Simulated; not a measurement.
**VRu: pressure against volume**

VRu, Pm-3m, a = 2.996 Å. The structure is a COD entry; whether it is the stable form wasn't checked. The program: r2SCAN, PAW, 500 eV, Γ-centred 14×14×14 mesh on 2 atoms, Gaussian smearing 0.10 eV; collinear spin, largest moment 0.9 μB. Symmetry fixes shape and atoms, so the cell is only scaled; pressure is positive in compression.

```
V (Å³/atom) P (GPa)
     11.838        ?
     12.241    29.37
     12.645    17.87
     13.048     8.13
     13.452     0.00
     13.855    -6.84
     14.259   -12.62
     14.797   -18.73
```

Question: Take V0 = 13.452 Å³/atom, fit the third-order Birch–Murnaghan form to the other rows, and predict the missing pressure.

Answer: With the Eulerian strain f = ½[(V0/V)^(2/3) − 1] and y = P/[3f(1 + 2f)^(5/2)], the form is the line y = B0 + 1.5 B0 (B0′ − 4) f. Rows (f, y): 0.03246, 257.7; 0.02105, 255.3; 0.01027, 250.8; -0.00974, 245.9; -0.01905, 243.3; -0.03078, 237.8. Means f = 0.0007017, y = 248.47; Σ(Δf)² = 0.003004, ΣΔfΔy = 0.9193; the slope is their ratio. y = 248.3 + 306.0 f GPa, so B0 = 248.3 GPa and B0′ = 4 + 2 × (306.0)/(3 × 248.3) = 4.82. At V = 11.838, f = 0.04447, y = 261.91 and P = 43.24 GPa. The run gave 42.87 GPa, so the fit is 0.37 GPa too high, a small miss on the scale of the series. Note that the largest moment runs from 0.66 to 1.19 μB along the series.

The largest moment runs from 0.66 to 1.19 μB along the series, so B0 and B0′ hold the change of the moment too.

The state reached may not be the lowest one.

Wall-clock times with 2 atoms in the input, where recorded: r2SCAN single point (7 runs), 33 to 41 s each; r2SCAN cell relaxation, 1.7 min. They ran on one thread of Arm Neoverse V1. Launch command: `dft run input.yaml --threads 1 --pin off --max-ram 2560MiB --backend cpu --events-out ev --progress --plain --runs-dir out`. The times give a sense of scale, and aren't a controlled comparison. The hosts were shared, so the times are rough. The program was a development build.
